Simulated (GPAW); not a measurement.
Input of a GPAW 26.7.0 run:

File run.py:

```python
from ase.filters import FrechetCellFilter
from ase.io import read, write
from ase.optimize import FIRE
from gpaw import GPAW, PW

atoms = read('TiSe2.xyz')

calc = GPAW(mode=PW(600),
            xc='LDA',
            kpts={'size': (6, 6, 3), 'gamma': True},
            occupations={'name': 'fermi-dirac', 'width': 0.05},
            nbands=24,
            convergence={'density': 1e-06, 'energy': 1e-06, 'eigenstates': 1e-10},
            maxiter=150,
            txt='gpaw.txt')
atoms.calc = calc
opt = FIRE(FrechetCellFilter(atoms), trajectory='relax.traj', logfile='-')
done = opt.run(fmax=0.02, steps=60)
calc.write('gs.gpw')
write('result.traj', atoms)
print('Converged:', done)
print('Cell:', atoms.cell.cellpar().round(4))
print('Volume:', round(atoms.get_volume(), 4))
print(atoms.get_scaled_positions().round(5))
```

TiSe2.xyz

```xyz
3
Lattice="3.5360000000 0.0000000000 0.0000000000 -1.7680000000 3.0622658278 0.0000000000 0.0000000000 0.0000000000 6.0040000000" Properties=species:S:1:pos:R:3 pbc="T T T"
Se     1.7680000002      1.0207552758      4.4717792000
Se    -0.0000000002      2.0415105520      1.5322208000
Ti     0.0000000000      0.0000000000      0.0000000000
```

Potentials or basis: the program's PAW data sets (release 1.2.1) made for this functional, pw.

The run is started by

```console
$ OMP_NUM_THREADS=1 python run.py
```

Problem. Predict the relaxed cell.

Solution. a = 3.438 Å, b = 3.438 Å, c = 5.767 Å, α = 90.00°, β = 90.00°, γ = 120.00°.

Problem. Estimate the band gap on the k mesh.

Solution. None (metal or under the smearing width).

Problem. Estimate the relaxed volume.

Solution. 19.68 Å³/atom.

Final structure:
```yaml
crystal:
  lattice:
    - [3.43834, 0.00000, 0.00000]
    - [-1.71917, 2.97769, 0.00000]
    - [0.00000, 0.00000, 5.76734]
  atoms:
    - { symbol: Se, position: [0.66667, 0.33333, 0.73342] }
    - { symbol: Se, position: [0.33333, 0.66667, 0.26658] }
    - { symbol: Ti, position: [0.00000, 0.00000, 0.00000] }
```

Caveat: the real-space grid changes only in steps as the cell moves. LDA usually gives volumes a few per cent too small.

The LDA cell relaxation behind this (3 atoms in its input) took 7.9 min of wall time on one thread of Arm Neoverse V2. The host was shared with other jobs, which can slow a run.
